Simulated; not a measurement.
# HfTe2 under changes of volume

One of the cells (32.358 Å³/atom); the others are scaled copies at fixed shape and fractional positions:

```
Hf Te
1.0
     3.99240    0.00000    0.00000
    -1.99620    3.45752    0.00000
     0.00000    0.00000    7.03236
Hf Te
1 2
Direct
  0.00000 0.00000 0.00000
  0.66667 0.33333 0.75270
  0.33333 0.66667 0.24730
```

The cell is a database's computed one.

* Program: an electronic-structure code
* Functional: PBE
* Potentials or basis: built-in PAW earlier set
* Cutoff: 620 eV
* Density cutoff: 2480 eV
* k mesh: 8 × 8 × 4
* Occupations: fermi-dirac, width 0.05 eV
* Spin: no spin polarisation

```tsv
volume (Å³/atom)	energy over the lowest point (meV/atom)	pressure (GPa)	largest force (eV/Å)
30.416	?	?	?
31.063	16.66	3.4	0.675
31.711	5.83	2.0	0.443
32.358	0.45	0.7	0.226
33.005	0.00	-0.4	0.023
33.652	3.99	-1.5	0.166
34.299	11.96	-2.4	0.344
```

Task: What does the run at 30.416 Å³/atom give?

Result: Energy over the lowest point 33.50 meV/atom; pressure 4.9 GPa; largest force 0.925 eV/Å.

Worked out: A Birch-Murnaghan fit of order 3 (a polynomial in V^(-2/3)) to the other rows has its minimum at 32.74 Å³/atom with B0 = V·E''(V) = 58 GPa and B' = 4.2 at fixed shape and positions, which overstates the stiffness. It gives 33.54 meV/atom at 30.416 Å³/atom, against the run's 33.50, and -dE/dV = 5.0 GPa, against 4.9.

Energies are extrapolated to zero smearing.

Caveats: this functional lacks dispersion, which binds the layers, so the pressure and a relaxed spacing across them are unreliable.

Run times: 7 timed runs behind this (PBE single point; inputs of 3 atoms) needed 8.1 to 13 s of wall time each (median 9.4 s), on 2 threads of Arm Neoverse V1. Launch command: `dft run input.yaml --threads 2 --pin off --max-ram 5120MiB --backend cpu --events-out ev --progress --plain --runs-dir out`. The hosts were shared with other jobs. The program was a development build.
